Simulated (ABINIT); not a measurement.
## AlBW in ABINIT: convergence with nband

AlBW:

```
CELL_PARAMETERS angstrom
1.60080 -6.95295 0.00000
1.60080 6.95295 0.00000
0.00000 0.00000 3.10200
ATOMIC_POSITIONS crystal
Al 0.69731 0.30326 0.24143
Al 0.30022 0.70046 0.75080
B 0.54296 0.46964 0.25695
B 0.46237 0.53641 0.75409
W 0.07641 0.89570 0.76144
W 0.92074 0.09454 0.23528
```

The cell isn't the ideal one: all atoms moved at random.

```yaml
Program: ABINIT 10.8.3 (patched build)
Task: single point
Functional: BLYP
Potentials_or_basis: JTH PAW PBE v2.0
Cutoff: 435 eV
k_mesh: 6 × 6 × 6
Occupations: gaussian, width 0.05 eV
Spin: no spin polarisation
```

These are the settings of the first run; the series varies nband, with any setting tied to it.

Hardware: 4 MPI ranks on Arm Neoverse V2, with other jobs on the host.

| nband | energy less the tightest run, at zero smearing (meV/atom) | SCF cycles | CPU time (s) |
| --- | --- | --- | --- |
| 21 | 0.00 | 20 | 310 |
| 22 | 0.00 | 15 | 260 |
| 23 | 0.00 | 15 | 260 |
| 24 | 0.00 | 14 | 250 |
| 25 | 0.00 | 16 | 290 |
| 28 | 0.00 | 13 | 280 |
| 34 | 0.00 | 14 | 350 |

Against the tightest run, the energy stays within 1 meV/atom from 21 on. The tightest run that finished is the yardstick and may itself not be fully converged.

 The run has no spin-orbit coupling, so splittings on W are missing.
